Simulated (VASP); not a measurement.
Pa:

```
Pa
1.0
    -1.96250    1.96250    1.61900
     1.96250   -1.96250    1.61900
     1.96250    1.96250   -1.61900
Pa
1
Direct
  0.00000 0.00000 0.00000
```

```yaml
Program: VASP 6.6.1
Task: relaxation of cell and atoms
Functional: PBEsol
Dispersion: D3
Potentials_or_basis: VASP PAW PBE potentials, release 64 (Pa)
Cutoff: 600 eV
k_mesh: 11 × 11 × 11
Occupations: methfessel-paxton, width 0.2 eV
Spin: no spin polarisation
Hubbard_terms: Pa f U = 6 eV, J = 0.5 eV
```

At the start: pressure 5.4 GPa; volume 24.94 Å³/atom.

Where does the relaxation end?

Over 5 steps the energy falls by 17.1 meV/atom and the volume is 26.01 Å³/atom (+4.3 %); space group I4/mmm (No. 139, to 0.05 Å).

The path:
```
step  energy change (eV)  largest force (eV/Å)  pressure (GPa)  volume (Å³)
   1              0.0000                0.0000            5.41        24.94
   2             -0.0168                0.0000            0.70        25.85
   3             -0.0171                0.0000            0.05        25.99
   4             -0.0171                0.0000           -0.01        26.01
   5             -0.0171                0.0000           -0.03        26.01
```

Final structure:
```cif
data_structure
_symmetry_space_group_name_H-M 'P 1'
_symmetry_Int_Tables_number 1
_cell_length_a 3.2589
_cell_length_b 3.2589
_cell_length_c 3.2589
_cell_angle_alpha 104.665
_cell_angle_beta 104.665
_cell_angle_gamma 119.581
_cell_volume 26.01
loop_
_atom_site_label
_atom_site_type_symbol
_atom_site_fract_x
_atom_site_fract_y
_atom_site_fract_z
_atom_site_occupancy
Pa1 Pa 0.00000 0.00000 0.00000 1
```

Caveat: the PAW data sets were made with another functional, which shifts forces and pressure a little; U without spin polarisation on a metal has little footing; pairwise dispersion overbinds metals, which lowers pressure and volume; the U is typed as a test and isn't derived for this compound.

Timing: the PBEsol+D3+U cell relaxation behind this needed 2.8 min (wall time) on one MPI rank of Intel Xeon Platinum 8559C (Emerald Rapids). The host was shared, so the time is rough.
